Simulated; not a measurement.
## YCl₃, one structure, two calculations

Cell: a COD entry whose atoms were relaxed with PBE, the cell held.

```cif
data_YCl3
_symmetry_space_group_name_H-M 'C2/m'
_symmetry_Int_Tables_number 12
_cell_length_a 6.9200
_cell_length_b 11.9400
_cell_length_c 6.4400
_cell_angle_alpha 90.000
_cell_angle_beta 111.000
_cell_angle_gamma 90.000
loop_
_atom_site_label
_atom_site_type_symbol
_atom_site_symmetry_multiplicity
_atom_site_Wyckoff_symbol
_atom_site_fract_x
_atom_site_fract_y
_atom_site_fract_z
Y Y 4 g 0.5000 0.6663 0.0000
Cl3 Cl 4 i 0.2149 0.0000 0.2478
Cl5 Cl 8 j 0.2385 0.1808 0.7580
```

One atom of each set is listed; the run and its k-mesh use a cell of 8 atoms with edges of 6.90, 6.90, 6.44 Å.

First run. Level of theory: DFT, PBE, plane waves and PAW, scalar-relativistic, 420 eV cutoff, Γ-centred 6×6×6 k-points, Fermi–Dirac smearing 0.01 eV.

```
site  V_zz (10²¹ V/m²)     η
   Y              1.69  0.23
 Cl3             -4.36  0.51
 Cl5             -4.34  0.53
```

Second run. The same atoms and settings, except that the functional is r2SCAN and the cutoff is 500 eV.

**Question.** What does the second run give?

**Answer.** 

```tsv
site	V_zz	η	change of V_zz
Y	1.65	0.24	-0.04
Cl3	-3.96	0.58	+0.40
Cl5	-3.94	0.60	+0.40
```

The largest change of V_zz is on Cl3, from -4.36 to -3.96. In per cent, |V_zz| changes by -2 on Y, -9 on Cl (all sites that start above 0.5).

Without spin–orbit coupling (the program notes it for Y) the gradients can shift by some per cent, and by up to a factor of two, as the program warns.

Run times: of two timed runs behind this (inputs of 8 atoms), the shorter took 96 s of wall time and the longer 99 s, on one thread of Arm Neoverse V2. Launch command: `dft run input.yaml --threads 1 --pin off --max-ram 3072MiB --backend cpu --events-out ev --progress --plain --runs-dir out`. The hosts were shared with other jobs. The program was a development build.
